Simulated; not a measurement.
## BaGe2 (I4_1/amd): electronic heat capacity and spin susceptibility from the density of states

The calculation used DFT PBE, scalar-relativistic, plane waves, PAW.

Cutoff 420 eV; k points 10×10×10 on the computed 6-atom cell (Γ-centred); Gaussian smearing, width 0.10 eV; no spin polarisation.

Relaxed cell: I4_1/amd, a = 4.814 Å, b = 4.814 Å, c = 14.871 Å, α = 90.00°, β = 90.00°, γ = 90.00°, 6 atoms in the primitive cell. Whether it is the stable form of this composition wasn't checked.

The density of states at the Fermi level is 2.645 states/eV in the cell of 6 atoms (2 formula units; both spins, tetrahedra on a 15×15×15 mesh).

What Sommerfeld coefficient and Pauli susceptibility does this give?

Per formula unit N(E_F) = 1.322 states/eV. γ = (π²/3) k_B² N(E_F) N_A = 2.357 mJ/(mol K²) per state/eV, so γ = 3.1 mJ/(mol K²), a mole of formula units. χ_P = μ_B² N(E_F) N_A = 3.23×10⁻⁵ emu/mol per state/eV gives 4.3×10⁻⁵ emu/mol. This is the bare band result: a measured γ of the same phase is as a rule larger by a factor 1 + λ from phonons and spin fluctuations, the spin part of χ is larger by the Stoner factor, and a measured χ also holds orbital and core terms. N(E_F) at one energy is sensitive to the mesh where the density of states has sharp peaks.

Spin-orbit coupling is left out, which matters for the bands of heavy elements.

Run time: a run of the PBE single point behind this (6 atoms in its input) took 4.4 min of wall time on one thread of Intel Xeon Platinum 8375C (Ice Lake). Command: `dft run input.yaml --threads 1 --pin off --max-ram 2560MiB --backend cpu --events-out ev --progress --plain --runs-dir out`. The host was shared, so the time is rough. The program was a development build.
